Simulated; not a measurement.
## BaC₂: tetragonal deformation path

The calculation used an electronic-structure code, DFT PBE, scalar-relativistic, plane waves, PAW. Settings: plane waves to 420 eV, k-mesh 10×10×10 (Γ-centred), Gaussian smearing 0.05 eV. Spin–orbit coupling is left out, which matters for the heavy elements here. No spin polarisation. Energies are free energies at this smearing, counted from the undisturbed cell; pressure is positive in compression.

The starting cell (as given, not relaxed at this level; it stands at -0.6 GPa, and it needn't be the usual structure):

```
Ba C
1.0
    -2.20352    2.20352    3.63449
     2.20352   -2.20352    3.63449
     2.20352    2.20352   -3.63449
Ba C
1 2
Direct
  0.00000 0.00000 0.00000
  0.58701 0.58701 0.00000
  0.41299 0.41299 0.00000
```

At fixed volume and fractional coordinates, lengths along (0.000, 0.000, 1.000) are scaled against those across it; ρ is that ratio over its starting value.

```
    ρ  ΔE (meV/atom) pressure (GPa) gap on the mesh (eV)
0.850          390.5            15.0                  1.48
0.920           91.4             6.0                  1.62
0.960           19.6             2.3                  1.66
1.000            0.0            -0.6                  1.67
1.050           31.1            -3.1                  1.60
1.100              ?               ?                  1.44
1.200              ?            -6.0                     ?
```

Problem. Give the withheld values.

Solution. ΔE (meV/atom) at ρ = 1.100: 107.9; pressure (GPa) at ρ = 1.100: -4.8; ΔE (meV/atom) at ρ = 1.200: 350.9; gap on the mesh (eV) at ρ = 1.200: 1.08.

Timing: 7 of the runs behind this (PBE single point; inputs of 3 atoms) took 5.5 to 6.7 s of wall time each (median 5.8 s), on one thread (processor not recorded). The program was a development build.
